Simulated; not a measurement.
# LuVO4 — ¹⁷⁵Lu nuclear quadrupole resonance

Cell: a structure deposited in the COD, its atoms then relaxed with PBE in this cell.

Space group I4_1/amd:1 (No. 141); a = 7.0242, c = 6.2355 Å.

| site | Wyckoff | site symmetry | x | y | z |
| --- | --- | --- | --- | --- | --- |
| Lu | 4a | -4m2 | 0.0000 | 0.5000 | 0.2500 |
| V | 4b | -4m2 | 0.0000 | 0.0000 | 0.5000 |
| O | 16h | .m. | 0.0000 | 0.1878 | 0.3249 |

One atom of each set is listed; the run and its k-mesh use a cell of 12 atoms with edges of 5.86, 5.86, 5.86 Å.

Level of theory: DFT, PBE, plane waves and PAW, scalar-relativistic, 420 eV cutoff, Γ-centred 5×5×5 k-points, Fermi–Dirac smearing 0.02 eV.

¹⁷⁵Lu: I = 7/2, Q = 3490 mb (year-2017 value). Static lattice, zero field.

**Question.** Predict the zero-field ¹⁷⁵Lu lines of each site.

**Answer.** For I = 7/2 and η = 0 the lines are |C_Q|/14 times 1, 2 and 3; η shifts the lowest up most.

| site | atoms | V_zz (10²¹ V/m²) | C_Q (MHz) | η | line frequencies (MHz) |
| --- | --- | --- | --- | --- | --- |
| Lu | 2 | 14.42 | 1217 | 0.00 | 86.9, 173.8, 260.7 |

**Question.** And for Lu-176 (I = 7, Q = 4970 mb) on Lu?

**Answer.** C_Q scales with Q to 1733 MHz, with lines at 14.3, 42.8, 71.4, 100.0, 128.5, 157.1, 185.7 MHz.

An axis of threefold or higher order runs through Lu, so V_zz lies along it and η is zero.

Without spin–orbit coupling the gradients at and beside Lu can be off by some per cent, at some sites by more.

The run behind this (12 atoms in its input) took 58 s (wall time) on one thread of Arm Neoverse V1. The command was `dft run input.yaml --threads 1 --pin off --max-ram 2560MiB --backend cpu --events-out ev --progress --plain --runs-dir out`. The host was shared, so the time is rough. The program was a development build.
